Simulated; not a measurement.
Does relaxation matter for the field gradients of WO3 with an O vacancy?

Start: a supercell of WO3 (space group P4/nmm) built from a Materials Project structure (computed, not necessarily an observed phase), with all atoms left at the host's positions.

```
CELL_PARAMETERS angstrom
-5.32500 5.32500 3.94449
5.32500 -5.32500 3.94449
5.32500 5.32500 -3.94449
ATOMIC_POSITIONS crystal
W 0.46741 0.71741 0.25000
W 0.96741 0.21741 0.25000
W 0.96741 0.71741 0.75000
W 0.46741 0.21741 0.75000
W 0.28259 0.03259 0.25000
W 0.78259 0.53259 0.25000
W 0.78259 0.03259 0.75000
W 0.28259 0.53259 0.75000
O 0.24459 0.49459 0.25000
O 0.74459 0.99459 0.25000
O 0.74459 0.49459 0.75000
O 0.24459 0.99459 0.75000
O 0.50541 0.25541 0.25000
O 0.00541 0.75541 0.25000
O 0.00541 0.25541 0.75000
O 0.50541 0.75541 0.75000
O 0.62500 0.62500 0.25000
O 0.62500 0.12500 0.75000
O 0.12500 0.62500 0.75000
O 0.37500 0.12500 0.50000
O 0.87500 0.62500 0.50000
O 0.87500 0.12500 0.00000
O 0.37500 0.62500 0.00000
O 0.37500 0.37500 0.75000
O 0.87500 0.87500 0.75000
O 0.87500 0.37500 0.25000
O 0.37500 0.87500 0.25000
O 0.12500 0.37500 0.50000
O 0.62500 0.87500 0.50000
O 0.62500 0.37500 0.00000
O 0.12500 0.87500 0.00000
```

Sites (sets of like atoms) are named by element and the number of their first atom in this list.

Computed with an electronic-structure code: DFT, PBE, plane waves and PAW, scalar-relativistic, 420 eV cutoff, Γ-centred 3×3×3 k-points, Fermi–Dirac smearing 0.01 eV, cell charge +2.

The largest force at the start is 6.1 eV/Å. Relaxing the ions at fixed cell moves them by 0.440 Å at most (atom 26, O) and 0.181 Å rms.

```csv
site,atom,moved (Å),first shell before,first shell after,V_zz before (10²¹ V/m²),η before
W1,1,0.072,6 O at 1.76–2.19 Å,5 O at 1.76–1.98 Å,-19.81,0.85
W2,2,0.207,5 O at 1.76–2.19 Å,5 O at 1.75–2.20 Å,77.4,0.44
W3,3,0.034,6 O at 1.76–2.19 Å,6 O at 1.75–2.20 Å,15.17,0.39
O9,9,0.147,"2 W at 1.76–2.19 Å, angle 180°","2 W at 1.76–2.20 Å, angle 175°",-3.12,0.79
O10,10,0.366,"2 W at 1.76–2.19 Å, angle 180°",1 W at 1.75 Å,-3.82,0.94
O11,11,0.060,"2 W at 1.76–2.19 Å, angle 180°","2 W at 1.75–2.20 Å, angle 177°",1.46,0.84
O18,18,0.000,"2 W at 1.90 Å, angle 180°","2 W at 1.91 Å, angle 180°",4.27,0.97
O20,20,0.218,"2 W at 1.90 Å, angle 180°","2 W at 1.88–1.96 Å, angle 164°",-5.79,0.29
O24,24,0.053,"2 W at 1.90 Å, angle 180°","2 W at 1.90 Å, angle 177°",-4.52,0.72
O26,26,0.440,"2 W at 1.90 Å, angle 180°","2 W at 1.76–1.98 Å, angle 154°",9.70,0.17
```

Question: How do the gradients change?

Answer: 

```tsv
site	atom	V_zz after	η after	change of V_zz
W1	1	-31.8	0.63	-11.96
W2	2	46.6	0.87	-30.85
W3	3	-15.65	0.12	–
O9	9	-4.08	0.38	-0.96
O10	10	3.38	0.23	–
O11	11	-1.42	0.78	–
O18	18	-4.89	0.82	–
O20	20	5.63	0.79	–
O24	24	4.52	0.89	–
O26	26	5.89	0.12	-3.81
```

The largest change of V_zz along a kept axis is on W2, from 77.4 to 46.6. In per cent, |V_zz| changes by -40 to +60 on W, -39 to +31 on O (all sites that start above 0.5, bar those whose gradient vanishes or changes sign or whose main axis turns by over 40°). Where |V_zz| stays above 0.1 and the axes keep their order, η moves most on W2, from 0.44 to 0.87. On W3, O20, O24, O18, O10, O11 the largest principal value lies along another axis in the second run, so the two V_zz can't be compared directly. The table leaves out 2 of the 12 sites, with |V_zz| up to 5.60; their tensors move by 1.13 at most along any direction. The statements above cover all sites. The host's own positions weren't relaxed first, so part of the change far from the defect can be the host's relaxation.

The defect repeats with the cell of 31 atoms, so it feels its images: sites between two images don't show the values beside a lone defect, and zeros or small values of η there can come from the images' arrangement. O and W carry a gradient in the pure host already, so the values there aren't the defect's effect alone. A uniform background compensates the cell's charge. Without spin–orbit coupling the gradients at and beside W can be off by some per cent, at some sites by more.
Before: The neighbours have not yet relaxed around the defect (largest force 6.1 eV/Å), so the values at and beside it are those of a strained start, not of the defect in a real crystal.

Run times: of two timed runs behind this (inputs of 31 atoms), the shorter took 72 s of wall time and the longer 7.3 min, on one thread of Intel Xeon Platinum 8488C (Sapphire Rapids). Launch command: `dft run input.yaml --threads 1 --pin off --max-ram 3072MiB --backend cpu --events-out ev --progress --plain --runs-dir out`. The machines were shared, and the program was a development build.
